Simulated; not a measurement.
# TaRu (Pm-3m): a series of runs

The runs below take TaRu through relaxation of cell and atoms, single point, with BLYP+D4, PBE.

All numbers are computed with an electronic-structure code; they aren't measurements. Logs are shortened: lines on timing, memory, paths and dates and some standing lists are left out, and cuts for length are marked.

### Step 1. The structure

The structure is cubic, space group Pm-3m (No. 221). The conventional cell has a = 3.187 Å, b = 3.187 Å, c = 3.187 Å, α = 90.00°, β = 90.00°, γ = 90.00°. Ta (site symmetry m-3m) is surrounded by 8 Ru at 2.76 Å. Ru (site symmetry m-3m) is surrounded by 8 Ta at 2.76 Å.

### Step 2. Relaxation of cell and atoms, BLYP+D4

input.yaml

```yaml
crystal:
  lattice:
    - [3.187, 0.0, 0.0]
    - [0.0, 3.187, 0.0]
    - [0.0, 0.0, 3.187]
  atoms:
    - { symbol: Ta, position: [0.5, 0.5, 0.5] }
    - { symbol: Ru, position: [0.0, 0.0, 0.0] }
hamiltonian:
  xc: blyp
  pseudopotentials: { kind: paw }
  dispersion: d4
kpoints:
  mp_grid: { grid: [8, 8, 8] }
scf:
  occupations: { method: fermi_dirac, width: 0.05 }
output:
  forces: true
  stress: true
  eigenvalues: true
relax:
  f_tol: 0.01
  max_steps: 40
  cell: { stress_tol: 0.05 }
```

Potentials or basis: built-in PAW.

Run with:

```
> dft run input.yaml --threads 2 --pin off --max-ram 5632MiB --backend cpu --events-out ev --progress --plain --runs-dir out
```

Log:

```text
Warning: RAYON_NUM_THREADS=2 ignored (pool sized by the plan → 2); use --threads N
Engine: dft, aarch64-unknown-linux-gnu
Pseudopotentials: kind: paw
Pseudopotential: Ta, paw, valence charge 13, recommended cutoff 420 eV (normal), Ta.paw
Pseudopotential: Ru, paw, valence charge 16, recommended cutoff 420 eV (normal), Ru.paw
Functional definition: BLYP
  parameter beta = 0.0042
  parameter a = 0.04918
  parameter b = 0.132
  parameter c = 0.2533
  parameter d = 0.349
  exchange = b88_x(beta = beta)
  correlation = lyp_c(a = a, b = b, c = c, d = d)
Crystal: 2 atoms, lattice volume = 32.370 Å³
Basis set: ecut = 420 eV, 619 PW (Γ), exchange–correlation on 48×48×48 points (8 copies of the dense FFT grid, shifted against one another)
Bands: 19, of which v1, the nominal top of the filled ones, is band 15 counted from 1 (14 counted from 0)
Symmetry: 48 space group operations
Space group: Pm-3m (ITA 221), of the structure as read, at distance tolerance 3.2e-5 Å
k-points: 35 of 512
Non-local potential: Ta, projectors of the file, l = 0: 3, l = 1: 2, l = 2: 2, l = 3: 1
Non-local potential: Ru, projectors of the file, l = 0: 3, l = 1: 2, l = 2: 2, l = 3: 1
PAW form: soft (Blöchl's): semilocal exchange-correlation on the pseudo side does not see the compensation charge
PAW frozen core: Ta, regenerated for the run's functional, and the local potential with it (the file was generated under x = pbe(κ = 0.804, μ = 0.2195149727645171), c = pbe(β = 0.06672455060314922))
PAW frozen core: Ru, regenerated for the run's functional, and the local potential with it (the file was generated under x = pbe(κ = 0.804, μ = 0.2195149727645171), c = pbe(β = 0.06672455060314922))
PAW one-centre angular grid: Ta, 590 points (default); XC on 64 Gauss nodes
PAW one-centre angular grid: Ru, 590 points (default); XC on 64 Gauss nodes
Initial density: superposition of atomic densities (neutral atoms: chi_scale 0, normalization atom), corrected by the library's trained network
Initial wavefunctions: pseudopotential atomic-orbital guess
Functional: x = b88, c = lyp
SCF iter   1: F=—  HF=-15850.628633 eV  |F-HF|=—  |Δ(HF+E_count)|=         —  Δρ=1.93e-2  dr2=1.76e-1  ethr=1.77e-3  ⟨swp⟩=5.5  Hψ=2836  notcnv=0
preconditioner: auto → none  [metal: Δε(μ)=0.042 eV  Ē_g=5.322 eV  σ=0.050 eV  W_gap=0.20  n_scr=6 (ndim 8)  ℏωp=23.5 eV  f_vac=0.000  D(μ)=3.44/eV (n_scr^D=32)  sad-step TF]
SCF iter   2: F=—  HF=-15850.618491 eV  |F-HF|=—  |Δ(HF+E_count)|=   1.01e-2  Δρ=1.19e-2  dr2=7.57e-2  ethr=6.07e-4  ⟨swp⟩=1.1  Hψ=949  notcnv=0
SCF iter   3: F=—  HF=-15850.611525 eV  |F-HF|=—  |Δ(HF+E_count)|=   6.97e-3  Δρ=1.78e-3  dr2=1.25e-3  ethr=2.61e-4  ⟨swp⟩=2.0  Hψ=794  notcnv=0
SCF iter   4: F=—  HF=-15850.611434 eV  |F-HF|=—  |Δ(HF+E_count)|=   9.09e-5  Δρ=3.07e-4  dr2=8.16e-6  ethr=4.30e-6  ⟨swp⟩=2.2  Hψ=997  notcnv=0
SCF iter   5: F=—  HF=-15850.611449 eV  |F-HF|=—  |Δ(HF+E_count)|=   1.47e-5  Δρ=2.57e-5  dr2=1.87e-7  ethr=2.81e-8  ⟨swp⟩=2.1  Hψ=972  notcnv=0
SCF iter   6: F=-15850.611449 eV  HF=-15850.611449 eV  |F-HF|=8.28e-9  |Δ(HF+E_count)|=   1.52e-9  Δρ=5.42e-6  dr2=1.07e-8  ethr=3.45e-10  ⟨swp⟩=4.5  Hψ=2487  notcnv=0
SCF 1 converged in 6 iterations: F = -15850.611449 eV  dr2 = 1.07e-8
relax step   1: F+E_penalty+E_count = -15850.61144867 eV  Δ(F+E_penalty+E_count) = +0.000e0 eV  max|allowed force component| = 2.183e-29 eV/Å  Δτ_max = 0.0000 Å  P = -1.387 GPa  Ω = 32.370 Å³  (6 SCF iters, dr2 threshold 1.00e-7 eV, accepted)
Crystal: 2 atoms, lattice volume = 31.761 Å³
Initial density: handed on by an earlier stage of this run
Initial wavefunctions: those handed on with the density
iter 1 solved again at ethr=8.39e-5 eV; its pass at ethr=3.10e-3 eV (dr2=2.43e-2 eV) is discarded
SCF iter   1: F=—  HF=-15850.610294 eV  |F-HF|=—  |Δ(HF+E_count)|=         —  Δρ=6.24e-3  dr2=2.30e-2  ethr=8.39e-5  ⟨swp⟩=1.3  Hψ=3603  notcnv=0
preconditioner: auto → none  [metal: Δε(μ)=0.008 eV  Ē_g=5.424 eV  σ=0.050 eV  W_gap=0.04  n_scr=6 (ndim 8)  ℏωp=23.8 eV  f_vac=0.000  D(μ)=3.61/eV (n_scr^D=56)]
SCF iter   2: F=—  HF=-15850.608506 eV  |F-HF|=—  |Δ(HF+E_count)|=   1.79e-3  Δρ=2.42e-3  dr2=3.81e-3  ethr=7.94e-5  ⟨swp⟩=1.0  Hψ=665  notcnv=0
SCF iter   3: F=—  HF=-15850.608108 eV  |F-HF|=—  |Δ(HF+E_count)|=   3.98e-4  Δρ=5.17e-4  dr2=1.10e-4  ethr=1.31e-5  ⟨swp⟩=1.0  Hψ=665  notcnv=0
SCF iter   4: F=—  HF=-15850.608112 eV  |F-HF|=—  |Δ(HF+E_count)|=   3.87e-6  Δρ=1.34e-4  dr2=1.79e-6  ethr=3.79e-7  ⟨swp⟩=2.1  Hψ=929  notcnv=0
iter 5 did not close the SCF: its close was put off for the readings that it lacked (scf_convergence_deferred on its scf_iter line)
[... 12 lines left out ...]
SCF iter   6: F=—  HF=-15850.612309 eV  |F-HF|=—  |Δ(HF+E_count)|=   3.09e-9  Δρ=1.93e-6  dr2=8.07e-10  ethr=7.79e-11  ⟨swp⟩=2.2  Hψ=1036  notcnv=0
SCF iter   7: F=-15850.612309 eV  HF=-15850.612309 eV  |F-HF|=3.64e-12  |Δ(HF+E_count)|=  5.48e-10  Δρ=1.76e-7  dr2=7.90e-12  ethr=1.00e-12  ⟨swp⟩=4.3  Hψ=3270  notcnv=0
the search or the solves at the SCF's close seem to have found levels that the self-consistency loop had missed (the run counts 1). By its estimate they hold under 1e-12 electrons; where the run keeps them, the occupations were computed again with them
SCF 3 converged in 7 iterations: F = -15850.612309 eV  dr2 = 7.90e-12
relax step   3: F+E_penalty+E_count = -15850.61230931 eV  Δ(F+E_penalty+E_count) = -8.606e-4 eV  max|allowed force component| = 4.207e-30 eV/Å  Δτ_max = 0.0000 Å  P = -0.031 GPa  Ω = 32.188 Å³  energy of the carried Pulay correction = +5.074e-5 eV  (7 SCF iters, accepted)
Initial wavefunctions: pseudopotential atomic-orbital guess (no wavefunctions were taken with the density)
iter 1 solved again at ethr=3.05e-8 eV; its pass at ethr=3.10e-3 eV (dr2=8.84e-6 eV) is discarded
SCF iter   1: F=—  HF=-15850.612240 eV  |F-HF|=—  |Δ(HF+E_count)|=         —  Δρ=1.22e-5  dr2=7.17e-9  ethr=3.05e-8  ⟨swp⟩=3.1  Hψ=4845  notcnv=0
preconditioner: auto → none  [metal: Δε(μ)=0.025 eV  Ē_g=5.347 eV  σ=0.050 eV  W_gap=0.13  n_scr=6 (ndim 8)  ℏωp=23.6 eV  f_vac=0.000  D(μ)=3.67/eV (n_scr^D=56)]
SCF iter   2: F=—  HF=-15850.612247 eV  |F-HF|=—  |Δ(HF+E_count)|=   6.90e-6  Δρ=5.87e-6  dr2=1.47e-9  ethr=2.47e-11  ⟨swp⟩=2.6  Hψ=1266  notcnv=0
SCF iter   3: F=—  HF=-15850.612247 eV  |F-HF|=—  |Δ(HF+E_count)|=   1.99e-9  Δρ=1.22e-6  dr2=7.98e-11  ethr=5.05e-12  ⟨swp⟩=2.0  Hψ=865  notcnv=0
iter 4 did not close the SCF: its close was put off for the readings that it lacked (scf_convergence_deferred on its scf_iter line)
SCF iter   4: F=-15850.612247 eV  HF=-15850.612247 eV  |F-HF|=1.82e-12  |Δ(HF+E_count)|=  1.22e-10  Δρ=1.61e-7  dr2=4.07e-12  ethr=1.00e-12  ⟨swp⟩=1.3  Hψ=742  notcnv=0
iter 5 did not close the SCF: its close was put off for the readings that it lacked (scf_convergence_deferred on its scf_iter line)
SCF iter   5: F=-15850.612247 eV  HF=-15850.612247 eV  |F-HF|=0.00e0  |Δ(HF+E_count)|=    0.00e0  Δρ=4.27e-8  dr2=5.97e-13  ethr=1.00e-12  ⟨swp⟩=1.0  Hψ=665  notcnv=0
iter 6 did not close the SCF: its close was put off for the readings that it lacked (scf_convergence_deferred on its scf_iter line)
SCF iter   6: F=-15850.612247 eV  HF=-15850.612247 eV  |F-HF|=3.64e-12  |Δ(HF+E_count)|=  1.82e-12  Δρ=5.17e-9  dr2=1.00e-14  ethr=1.00e-12  ⟨swp⟩=1.0  Hψ=665  notcnv=0
iter 7 did not close the SCF: its close was put off for the readings that it lacked (scf_convergence_deferred on its scf_iter line)
SCF iter   7: F=-15850.612247 eV  HF=-15850.612247 eV  |F-HF|=0.00e0  |Δ(HF+E_count)|=    0.00e0  Δρ=3.36e-9  dr2=3.69e-15  ethr=1.00e-12  ⟨swp⟩=1.0  Hψ=665  notcnv=0
SCF iter   8: F=-15850.612247 eV  HF=-15850.612247 eV  |F-HF|=5.46e-12  |Δ(HF+E_count)|=    0.00e0  Δρ=3.81e-10  dr2=3.16e-17  ethr=1.00e-12  ⟨swp⟩=2.1  Hψ=1984  notcnv=0
SCF 4 converged in 8 iterations: F = -15850.612247 eV  dr2 = 3.16e-17
relax step   4: F+E_penalty+E_count = -15850.61224724 eV  Δ(F+E_penalty+E_count) = +6.207e-5 eV  max|allowed force component| = 2.630e-29 eV/Å  Δτ_max = 0.0000 Å  P = -0.031 GPa  Ω = 32.188 Å³  stress off target by 3.09e-2 GPa  SCF on the basis re-selected at this cell (its energy is not comparable with the rows above)  (8 SCF iters)
basis re-selected at this cell: Δ(F+E_penalty+E_count) = +6.207e-5 eV, ΔP = -0.000 GPa vs the last step (what re-selecting the basis moved, of the pressure what is left beyond the Pulay correction that the steps carried, after the strain that the cell walked since its last selection, with what the two solves' SCF thresholds leave and, on support functions, any second-order correction that the steps lacked; it is no measure of the basis error at this ecutwfc). This SCF's stress stands 3.09e-2 GPa from its target on what of the cell is left free (relax.cell.stress_tol is 5.00e-2 GPa) and its largest allowed force component is 2.63e-29 eV/Å (relax.f_tol is 1.00e-2 eV/Å): within both
SCF converged after 8 iterations
Free energy (F): -15850.612247 eV
Harris-Foulkes:  -15850.612247 eV  (|F-HF|=5.46e-12)
Internal energy: -15850.583377 eV  (E = F + TS)
E sigma→0 (E₀):  -15850.597812 eV
Entropy (-TS):   -0.028870 eV (-14.435 meV/atom)
Fermi energy:    21.734304 eV
--- Per-component energies (eV) ---
  E_band       = -168.567143
  E_kinetic    = 881.633006
  E_local      = -1959.260029  (includes V_loc(G=0)·N_el)
  E_nonlocal   = 357.559280
  E_hartree    = 659.832086
  E_xc         = -402.478156
  E_vxc        = -434.859828  (∫ρ·V_xc dr)
  E_paw        = -11902.308653  (= ΣΔE_a)
  E_vpaw       = -333.303666  (= ΣTr[D̂ρ^β])
  E_aug_tail   = -0.000078  (compensation charges beyond the density's cutoff)
  E_ewald      = -3484.370198
  E_disp       = -1.514402  (pairwise vdW)
  E_core_change = 0.323766  (= ΣΔE_core)
  E_smearing   = -0.028870  (= −TS)
  E_closure    = 0.000000  (closes the sum)
  Σ components = -15850.612247   (vs F -15850.612247, Δ=0.00e0)
--- Forces (eV/Å), atoms counted from 1 ---
  atom   1  Ta    -0.00000000     0.00000000     0.00000000
  atom   2  Ru     0.00000000     0.00000000    -0.00000000
  max |Σ_I F_I| component: 5.68e-29 eV/Å
--- Stress (GPa, compression-positive) ---
       -0.030867       0.000000      -0.000000
        0.000000      -0.030867       0.000000
       -0.000000       0.000000      -0.030867
  P = ⅓ Tr σ = -0.0309 GPa (-0.309 kbar)
--- Band table (eV; the first three rows and the last of 35) ---
  k-point 0: bands = ["-51.3761", "-46.9995", "-21.3601", "-21.3601", "-21.3601", "-13.3682", "-13.3682", "-13.3682", "13.1075", "15.9634", "15.9634", "19.3495", "19.3495", "19.3495", "22.6937", "22.6937", "25.6375", "25.6375", "25.6375"]
  k-point 1: bands = ["-51.3748", "-46.9982", "-21.3735", "-21.3575", "-21.3575", "-13.4162", "-13.3683", "-13.3683", "13.4496", "16.1341", "16.2207", "19.3256", "19.3256", "19.4621", "22.3149", "22.8275", "24.6930", "24.6930", "25.4059"]
  k-point 2: bands = ["-51.3716", "-46.9952", "-21.4057", "-21.3511", "-21.3511", "-13.5304", "-13.3686", "-13.3686", "14.3970", "16.6315", "16.8437", "19.2994", "19.2994", "19.7679", "21.3505", "23.0807", "23.2194", "23.2194", "24.8247"]
  k-point 34: bands = ["-51.3537", "-46.9656", "-21.4351", "-21.4351", "-21.4351", "-13.6305", "-13.6305", "-13.6305", "18.0538", "18.0538", "18.0538", "18.8604", "18.8604", "18.8604", "21.4592", "21.4592", "25.7930", "25.7930", "28.6701"]
--- Relaxed structure (3 steps of the walk, 2 accepted, 1 SCFs on fresh bases) ---
  F+E_penalty+E_count = -15850.61224724 eV   max|allowed force component| = 2.630e-29 eV/Å   (the final SCF, on the basis selected at the relaxed cell)
  cell:  # Å, volume = 32.1881 Å³
    - [3.1810098783591747, 6.419766481290786e-35, -6.419766481290786e-35]
    - [1.2839532962581572e-34, 3.1810098783591747, 0.0]
    - [-3.209883240645393e-35, 0.0, 3.1810098783591747]
  atoms:
    - { symbol: Ta, position: [0.5000000000000001, 0.5000000000000001, 0.5000000000000001] }
    - { symbol: Ru, position: [3.435093897878141e-48, -5.7251564964635685e-49, 1.463023860841312e-98] }
```

It took 4.6 s on 2 threads of Arm Neoverse V1, shared host; peak memory 0.31 GiB.

What came out:

- Free energy: -15850.6122 eV
- Relaxed volume: 16.09 Å³/atom
- Relaxed cell: a = 3.181 Å, b = 3.181 Å, c = 3.181 Å, α = 90.00°, β = 90.00°, γ = 90.00°
- Space group after relaxing (to 0.05 Å): Pm-3m (No. 221)
- Energy gained by relaxing: 0.4 meV/atom
- Ionic steps: 3
- Pressure after relaxing: 0.0 GPa
- Band gap on the k mesh: none (metal or under the smearing width)

The path:
| step | energy change (eV) | largest force (eV/Å) | volume (Å³) |
| --- | --- | --- | --- |
| 1 | 0.0000 | 0.0000 | 32.37 |
| 2 | -0.0009 | 0.0000 | 32.19 |
| 3 | -0.0008 | 0.0000 | 32.19 |

Final structure:
```
Ta Ru
1.0
     3.18101    0.00000    0.00000
     0.00000    3.18101    0.00000
     0.00000    0.00000    3.18101
Ta Ru
1 1
Direct
  0.50000 0.50000 0.50000
  0.00000 0.00000 0.00000
```

Levels at points of the mesh, in eV from the Fermi level:
| k point | band 12 | band 13 | band 14 | band 15 | band 16 | band 17 | band 18 | band 19 |
| --- | --- | --- | --- | --- | --- | --- | --- | --- |
| (0.00, 0.00, 0.00) | -2.38 | -2.38 | -2.38 | 0.96 | 0.96 | 3.90 | 3.90 | 3.90 |
| (0.00, 0.00, -0.50) | -2.35 | -2.35 | -2.32 | -1.40 | -0.06 | -0.06 | 0.83 | 2.16 |
| (0.00, -0.50, -0.50) | -4.04 | -0.35 | 0.07 | 0.77 | 0.77 | 1.53 | 3.89 | 4.19 |
| (-0.50, -0.50, -0.50) | -2.87 | -2.87 | -2.87 | -0.28 | -0.28 | 4.06 | 4.06 | 6.94 |

Caveat: the plane-wave basis is chosen anew once the cell has moved, so the energies of steps on either side of that aren't comparable; pairwise dispersion overbinds metals, which lowers pressure and volume; the PAW data sets come from PBE, with cores solved anew for the run's functional, which leaves a small shift of forces and pressure.

### Step 3. Single point, PBE

input.yaml

```yaml
crystal:
  lattice:
    - [3.187, 0.0, 0.0]
    - [0.0, 3.187, 0.0]
    - [0.0, 0.0, 3.187]
  atoms:
    - { symbol: Ta, position: [0.5, 0.5, 0.5] }
    - { symbol: Ru, position: [0.0, 0.0, 0.0] }
hamiltonian:
  xc: pbe
  pseudopotentials: { kind: paw }
kpoints:
  mp_grid: { grid: [8, 8, 8] }
scf:
  occupations: { method: gaussian, width: 0.027 }
output:
  forces: true
  stress: true
  eigenvalues: true
```

Potentials or basis: built-in PAW.

Run with:

```
> dft run input.yaml --threads 2 --pin off --max-ram 5632MiB --backend cpu --events-out ev --progress --plain --runs-dir out
```

It took 0.93 s on 2 threads of Arm Neoverse V1, shared host; peak memory 0.3 GiB.

It converged, with:

* Free energy: -15811.4813 eV
* Pressure: -2.9 GPa
* Band gap on the k mesh: none (metal or under the smearing width)

Levels at points of the mesh, in eV from the Fermi level:
```tsv
k point	band 13	band 14	band 15	band 16	band 17	band 18
(0.00, 0.00, 0.00)	-2.34	-2.34	0.98	0.98	3.98	3.98
(0.00, 0.00, -0.50)	-2.34	-2.33	-1.37	-0.03	-0.03	0.79
(0.00, -0.50, -0.50)	-0.35	0.09	0.49	0.49	1.58	4.01
(-0.50, -0.50, -0.50)	-2.92	-2.92	-0.27	-0.27	4.19	4.19
```

Spin-orbit coupling is left out, which matters for the levels of Ta.

### Step 4. Single point, PBE

input.yaml, as its differences from that of step 3:

```diff
@@ -14,3 +14,3 @@
 scf:
-  occupations: { method: gaussian, width: 0.027 }
+  occupations: { method: gaussian, width: 0.028 }
 output:
```

Run with:

```
> dft run input.yaml --threads 2 --pin off --max-ram 5632MiB --backend cpu --events-out ev --progress --plain --runs-dir out
```

It took 0.94 s on 2 threads of Arm Neoverse V1, shared host; peak memory 0.3 GiB.

Results (log left out):

| Item | Value |
| --- | --- |
| Free energy | -15811.4813 eV |
| Pressure | -2.9 GPa |
| Band gap on the k mesh | none (metal or under the smearing width) |

Levels at points of the mesh, in eV from the Fermi level:
```tsv
k point	band 12	band 13	band 14	band 15	band 16	band 17	band 18	band 19
(0.00, 0.00, 0.00)	-2.34	-2.34	-2.34	0.98	0.98	3.98	3.98	3.98
(0.00, 0.00, -0.50)	-2.34	-2.34	-2.33	-1.37	-0.03	-0.03	0.79	2.25
(0.00, -0.50, -0.50)	-4.01	-0.35	0.09	0.49	0.49	1.58	4.01	4.24
(-0.50, -0.50, -0.50)	-2.92	-2.92	-2.92	-0.27	-0.27	4.19	4.19	6.94
```

### Step 5. Summary

```csv
task,level,cell,smearing,gap on the mesh (eV),pressure (GPa)
relaxation of cell and atoms,BLYP+D4,relaxed,fermi-dirac 0.05 eV,none,0.0
single point,PBE,as given,gaussian 0.027 eV,none,-2.9
single point,PBE,as given,gaussian 0.028 eV,none,-2.9
```

Alike in all rows: potentials or basis built-in PAW; no spin polarisation; k mesh 8 × 8 × 8; cutoff (eV) 420.

Caveats: the plane-wave basis is chosen anew once the cell has moved, so the energies of steps on either side of that aren't comparable (some runs); pairwise dispersion overbinds metals, which lowers pressure and volume (some runs); the PAW data sets come from PBE, with cores solved anew for the run's functional, which leaves a small shift of forces and pressure (some runs).

Absolute energies hang on the potentials; compare differences alone.
